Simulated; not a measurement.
# LuSi2Rh2, settings compared

Launch command:

```bash
dft run input.yaml --threads 1 --pin off --max-ram 2560MiB --backend cpu --events-out ev --progress --plain --runs-dir out
```

The input file (plane waves):

```yaml
crystal:
  lattice:
    - [0.0, 3.971942, 0.0]
    - [3.971942, 0.0, 0.0]
    - [1.985971, 1.985971, -4.900383]
  atoms:
    - { symbol: Rh, position: [0.75, 0.25, 0.5] }
    - { symbol: Rh, position: [0.25, 0.75, 0.5] }
    - { symbol: Lu, position: [0.0, 0.0, 0.0] }
    - { symbol: Si, position: [0.362, 0.362, 0.276] }
    - { symbol: Si, position: [0.638, 0.638, 0.724] }
  symmetry: { tolerance: 0.0003 }
kpoints:
  mp_grid: { grid: [5, 5, 5], shift: [0, 0, 0] }
magnetization:
  spin_polarized: false
scf:
  occupations: { method: fermi_dirac }
hamiltonian:
  pseudopotentials: { kind: paw }
  xc: pbe
basis:
  ecutwfc: 420
output:
  forces: true
  stress: true
  eigenvalues: true
```

Origin of the cell: a database entry, scaled a little.

The smearing width isn't typed, so it takes its default of 0.1 eV.

Output of this run (shortened):

```
Pseudopotentials: kind: paw
Pseudopotential: Rh, paw, valence charge 17, recommended cutoff 420 eV (normal), Rh.paw
Pseudopotential: Lu, paw, valence charge 25, recommended cutoff 420 eV (normal), Lu.paw
Pseudopotential: Si, paw, valence charge 4, recommended cutoff 420 eV (normal), Si.paw
Functional definition: PBE
  exchange = pbe_x(kappa = kappa, mu = beta*pi^2/3)
  correlation = pbe_c(beta = beta)
Crystal: 5 atoms, lattice volume = 77.310 Å³
Basis set: ecut = 420 eV, 1517 PW (Γ), exchange–correlation on 54×54×80 points (8 copies of the dense FFT grid, shifted against one another)
Bands: 41, of which v1, the nominal top of the filled ones, is band 34 counted from 1 (33 counted from 0)
Symmetry: 16 space group operations
Space group: I4/mmm (ITA 139), of the structure as read, at distance tolerance 1.3e-3 Å
[… 7 lines left out …]
Initial density: superposition of atomic densities (neutral atoms: chi_scale 0, normalization atom), corrected by the library's trained network
Functional: x = pbe(κ = 0.804, μ = 0.219515), c = pbe(β = 0.066725)
SCF iter   1: F=—  HF=-28814.421454 eV  Δρ=4.82e-3  dr2=2.14e-2  defer=1
SCF iter   2: F=—  HF=-28814.413034 eV  Δρ=2.58e-3  dr2=9.81e-3  defer=1
SCF iter   3: F=—  HF=-28814.411793 eV  Δρ=1.03e-3  dr2=8.62e-4  defer=1
SCF iter   4: F=—  HF=-28814.411065 eV  Δρ=6.94e-4  dr2=4.80e-4  defer=1
SCF iter   5: F=—  HF=-28814.410906 eV  Δρ=2.01e-4  dr2=8.28e-5  defer=2
SCF iter   6: F=—  HF=-28814.410892 eV  Δρ=8.00e-5  dr2=4.35e-6  defer=2
SCF iter   7: F=—  HF=-28814.410893 eV  Δρ=2.46e-5  dr2=3.42e-7  defer=2
SCF iter   8: F=-28814.410892 eV  HF=-28814.410892 eV  Δρ=4.65e-6  dr2=1.53e-8
SCF 1 converged in 8 iterations: F = -28814.410892 eV  dr2 = 1.53e-8
SCF converged after 8 iterations
Free energy (F): -28814.410892 eV
Harris-Foulkes:  -28814.410892 eV  (|F-HF|=3.61e-9)
Internal energy: -28814.343648 eV  (E = F + TS)
E sigma→0 (E₀):  -28814.377270 eV
Entropy (-TS):   -0.067244 eV (-13.449 meV/atom)
Fermi energy:    17.537691 eV
--- Per-component energies (eV) ---
  E_band       = -191.165383
  E_kinetic    = 1667.456488
  E_local      = -10991.250245  (includes V_loc(G=0)·N_el)
  E_nonlocal   = 1334.951758
  E_hartree    = 4457.035862
  E_xc         = -781.881849
  E_vxc        = -921.699294  (∫ρ·V_xc dr)
  E_paw        = -15573.884275  (= ΣΔE_a)
  E_vpaw       = -194.706116  (= ΣTr[D̂ρ^β])
  E_aug_tail   = 0.001778  (compensation charges beyond the density's cutoff)
  E_ewald      = -8926.773165
  E_smearing   = -0.067244  (= −TS)
  Σ components = -28814.410892   (vs F -28814.410892, Δ=0.00e0)
--- Forces (eV/Å), atoms counted from 1 ---
  atom   1  Rh     0.000000     0.000000     0.000000
  atom   2  Rh    -0.000000     0.000000     0.000000
  atom   3  Lu     0.000000     0.000000     0.000000
  atom   4  Si     0.000000     0.000000     3.823452
  atom   5  Si    -0.000000     0.000000    -3.823452
  max |Σ_I F_I| component: 0.0 eV/Å
--- Stress (GPa, compression-positive) ---
       18.139661      -0.000000       0.000000
       -0.000000      18.139661       0.000000
        0.000000       0.000000      12.875007
  P = ⅓ Tr σ = 16.3848 GPa (163.848 kbar)
```

The same input was run again with these changes:

1. `hamiltonian.dispersion` default → d4
2. `hamiltonian.hubbard` default → { sites: [{ species: Rh, l: d, u_eff: 4.0 }], double_counting: fll }; `basis.ecutwfc` 420 → "250 eV"; `scf.mixing.preconditioner` default → resta
3. `scf.mixing.preconditioner` default → none; `kpoints.mp_grid.shift` [0, 0, 0] → [0.5, 0.5, 0.5]; `magnetization` { spin_polarized: false } → { spin_polarized: true } (starts: flip); typed moments: none
4. `hamiltonian.hubbard` default → { sites: [{ species: Rh, l: d, u_eff: 5.0 }], double_counting: amf }

```csv
run,end,SCF iterations,P (GPa),max force component (eV/Å),gap on mesh (eV),moment (μB),ΔE(σ→0) (meV/atom)
base,converged,8,16.38,3.823,–,–,0
1,converged,8,11.09,3.854,–,–,–
2,converged,12,16.96,3.487,–,–,–
3,converged,15,16.52,3.768,–,0.00,6.19
4,converged,10,16.42,3.925,–,–,–
```

Energies are compared only where functional, datasets, charge and starting cell are the same.

Not properties of the system: run 2 (too coarse or loose: `basis.ecutwfc` = "250 eV").

Caveats of the base run: no moments, though an odd count or open d shells may carry them; no spin-orbit coupling, though heavy elements are present; the database entry stands far from equilibrium and may be faulty; the k mesh is coarse if the cell is a metal.

Run 2: the cutoff lies below the datasets' advice.
Run 3: spin is on but no moment was typed; the k mesh keeps only part of the crystal's symmetry.

Time of the base run: 2.2 s on 1 thread of AMD EPYC 9R14 (Zen 4) (shared host), peak memory 0.45 GiB, from the program's own first density.
